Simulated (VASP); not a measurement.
Input of a VASP 6.6.1 run:

The input INCAR:

```
PREC = Accurate
ENCUT = 520
EDIFF = 1E-7
ISMEAR = 0
SIGMA = 0.05
LREAL = F
LASPH = T
NELM = 80
ALGO = Normal
ISIF = 2
LWAVE = F
LCHARG = F
LMAXMIX = 6
METAGGA = SCAN
LMIXTAU = T
IVDW = 11
NBANDS = 16
```

The input KPOINTS:

```
regular mesh
0
Gamma
  7 7 7
```

POSCAR

```
ThSb
1.0
   -0.0203270000      3.2167380000      3.1571230000
    3.1387540000      0.0015930000      3.1352020000
    3.1242870000      3.1803510000      0.0160600000
Th Sb
1 1
Direct
    0.0000000000      0.0000000000      0.0000000000
    0.5000000000      0.5000000000      0.5000000000
```

Contents of KPOINTS_OPT:

```
path XGY,LGZ,NGM,RG
20
line-mode
reciprocal
 0.5000000000  0.0000000000  0.0000000000  X
 0.0000000000  0.0000000000  0.0000000000  G

 0.0000000000  0.0000000000  0.0000000000  G
-0.5000000000 -0.5000000000 -0.5000000000  Y

 0.0000000000 -0.5000000000 -0.5000000000  L
 0.0000000000  0.0000000000  0.0000000000  G

 0.0000000000  0.0000000000  0.0000000000  G
 0.0000000000  0.5000000000  0.0000000000  Z

 0.5000000000  0.5000000000  0.0000000000  N
 0.0000000000  0.0000000000  0.0000000000  G

 0.0000000000  0.0000000000  0.0000000000  G
-0.5000000000  0.0000000000 -0.5000000000  M

 0.0000000000  0.0000000000 -0.5000000000  R
 0.0000000000  0.0000000000  0.0000000000  G
```

Potentials or basis: VASP PAW PBE potentials, release 64 (Th, Sb).

Command:

```console
$ cat potpaw_PBE.64/Th/POTCAR potpaw_PBE.64/Sb/POTCAR > POTCAR
$ mpirun -np 1 vasp_std > vasp.out
```

(1) Predict the band gap along the path.

(2) Estimate the dispersion energy per atom.

(3) Estimate the pressure.

## Answers

(1) none (metal or under the smearing width).

(2) -0.131 eV.

(3) -0.1 GPa.

Caveat: the PAW data sets were made with another functional, which shifts forces and pressure a little; spin-orbit coupling is left out, which moves the levels of the heavy elements; pairwise dispersion overbinds metals, which lowers pressure and volume.

The SCAN+D3 band structure behind this (2 atoms in its input) needed 11 min of wall time on one MPI rank of Intel Xeon 6975P-C (Granite Rapids). The host was shared, so the time is rough.
